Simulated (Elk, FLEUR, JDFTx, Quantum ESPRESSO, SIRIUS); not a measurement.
**C: programs and potentials compared**

```
C
1.0
     0.00000    1.78337    1.78337
     1.78337    0.00000    1.78337
     1.78337    1.78337    0.00000
C
2
Cartesian
  2.6751 2.6751 2.6751
  1.7834 1.7834 1.7834
```

Alike in all runs: task equation of state; functional LDA; k mesh 13 × 13 × 13; occupations fermi-dirac, width 0.05 eV; no spin polarisation; no spin-orbit coupling. LDA stands for any of its common fits.

```
                            program and potentials  plane-wave cutoff (eV)  notes  equilibrium volume (Å³/atom)  bulk modulus (GPa)
Quantum ESPRESSO, PseudoDojo 0.4.1 SR LDA standard                    1116      -                          5.53               465.3
             Elk, all-electron APW+lo, large basis                       -      -                          5.51               467.8
     SIRIUS, all-electron FP-LAPW, apw+lo standard                       -      -                          5.51               469.1
           JDFTx, PseudoDojo-SR-LDA-0.4.1-standard                    1116      -                          5.53               465.3
                        FLEUR, all-electron, FLAPW                       -      -                          5.51               468.2
```

The equilibrium volume spans 5.51 (FLEUR, all-electron, FLAPW) to 5.53 Å³/atom (JDFTx, PseudoDojo-SR-LDA-0.4.1-standard), with all-electron results at 5.51. The bulk modulus spans 465.3 (JDFTx, PseudoDojo-SR-LDA-0.4.1-standard) to 469.1 GPa (SIRIUS, all-electron FP-LAPW, apw+lo standard), with all-electron results at 467.8 to 469.1.

The functional is the same throughout but for its coding, so the spread measures potentials, basis and numerics; runs on potential files found faulty are left out.

The two plane-wave codes agree to every printed digit, so the small offset from the all-electron results probably comes from what they share, the potential or the cutoff, rather than from either implementation. Its direction is physically consistent: the slightly larger volume goes with a slightly lower bulk modulus, as expected when covalent bonds are stretched. The all-electron codes agree on the volume but still scatter in the modulus, which depends on the curvature of the energy curve and is therefore more sensitive to basis and fitting details.

The great stiffness itself reflects diamond's dense network of short, directional sp³ bonds. Carbon has no p shell in its core, so the 2p orbitals are compact and overlap strongly with their neighbours. Close agreement between codes doesn't make the values accurate against experiment: LDA typically overbinds diamond, giving too small a volume and too high a bulk modulus, and that error is common to every row.

Wall-clock times with 2 atoms in the input: LDA equation of state in Quantum ESPRESSO, 51 s on one thread of Intel Xeon Platinum 8488C (Sapphire Rapids). The times give a sense of scale. The hosts were shared with other jobs, which can slow a run. The version of Quantum ESPRESSO was 7.5.
